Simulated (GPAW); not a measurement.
Input of a GPAW 26.7.0 run:

run.py

```python
import numpy as np
from ase.dft.bandgap import bandgap
from ase.io import read, write
from ase.units import GPa
from gpaw import GPAW, PW
from gpaw.spinorbit import soc_eigenstates

atoms = read('InP.cif')

calc = GPAW(mode=PW(600),
            xc='M06-L',
            kpts={'size': (5, 5, 3), 'gamma': True},
            occupations={'name': 'fermi-dirac', 'width': 0.05},
            nbands=31,
            convergence={'density': 1e-05, 'energy': 1e-05},
            maxiter=150,
            txt='gpaw.txt')
atoms.calc = calc
energy = atoms.get_potential_energy()
forces = atoms.get_forces()
stress = atoms.get_stress()
calc.write('gs.gpw')
write('result.traj', atoms)
print(f'Energy: {energy:.6f} eV')
print('Forces (eV/A):')
print(forces.round(4))
print('Stress (GPa):', (stress / GPa).round(3))
print('Fermi level:', round(calc.get_fermi_level(), 4), 'eV')
print(f'Gap: {bandgap(calc)[0]:.4f} eV, direct: {bandgap(calc, direct=True)[0]:.4f} eV')

path = atoms.cell.bandpath('GMKGALHA,LM,KH', npoints=100, eps=1e-4)
bs_calc = calc.fixed_density(kpts=path, symmetry='off', nbands=51,
                             convergence={'bands': 'CBM+6.0', 'eigenstates': 1e-6}, txt='bands.txt')
bs = bs_calc.band_structure()
bs.write('bs.json')
print(f'Gap on the path: {bandgap(bs_calc)[0]:.4f} eV')

soc = soc_eigenstates(bs_calc, theta=54.7, phi=45, ignore_xc_potential=True)
np.savetxt('soc_bands.dat', soc.eigenvalues(), fmt='%.4f')
mesh = soc_eigenstates('gs.gpw', theta=54.7, phi=45, ignore_xc_potential=True)
np.savetxt('soc_mesh.dat', mesh.eigenvalues(), fmt='%.4f')
print('Fermi level with spin-orbit coupling:', round(mesh.fermi_level, 4), 'eV')
```

File InP.cif:

```cif
data_InP
_cell_length_a 4.16811065
_cell_length_b 4.16811065
_cell_length_c 6.83999007
_cell_angle_alpha 90.00000000
_cell_angle_beta 90.00000000
_cell_angle_gamma 120.00000000
_space_group_name_H-M_alt 'P1'
_space_group_name_Hall 'P 1'
_space_group_IT_number 1
loop_
_space_group_symop_operation_xyz
'x,y,z'
loop_
_atom_site_label
_atom_site_type_symbol
_atom_site_symmetry_multiplicity
_atom_site_Wyckoff_symbol
_atom_site_fract_x
_atom_site_fract_y
_atom_site_fract_z
_atom_site_occupancy
In1 In 1 a 0.3333333333 0.6666666667 0.0001962500 1
In2 In 1 a 0.6666666667 0.3333333333 0.5001962500 1
P1 P 1 a 0.3333333333 0.6666666667 0.3748047500 1
P2 P 1 a 0.6666666667 0.3333333333 0.8748047500 1
```

Potentials or basis: GPAW PAW data sets (gpaw-data 1.2.1), pw.

Launch:

```bash
$ OMP_NUM_THREADS=1 python run.py
```

Problem. What does it give for the band gap on the k mesh?

Solution. 1.17 eV, direct.

Problem. Estimate the band gap along the path.

Solution. 1.17 eV, direct.

Problem. Estimate the largest force.

Solution. 0.021 eV/Å.

Forces on the atoms (eV/Å):
```
In   0.000  0.000  0.021
In   0.000  0.000  0.021
P    0.000  0.000 -0.021
P    0.000  0.000 -0.021
```

Caveat: spin-orbit coupling was added after a scalar SCF, so levels and gaps hold it while energy, forces, pressure and moments don't; this program's spin-orbit splittings come out too wide for heavy elements; the PAW data sets were made with another functional, which shifts forces and pressure a little.

Timing: the M06-L band structure behind this (4 atoms in its input) took 13 min of wall time on one thread of Arm Neoverse V1. The host was shared with other jobs, which can slow a run.
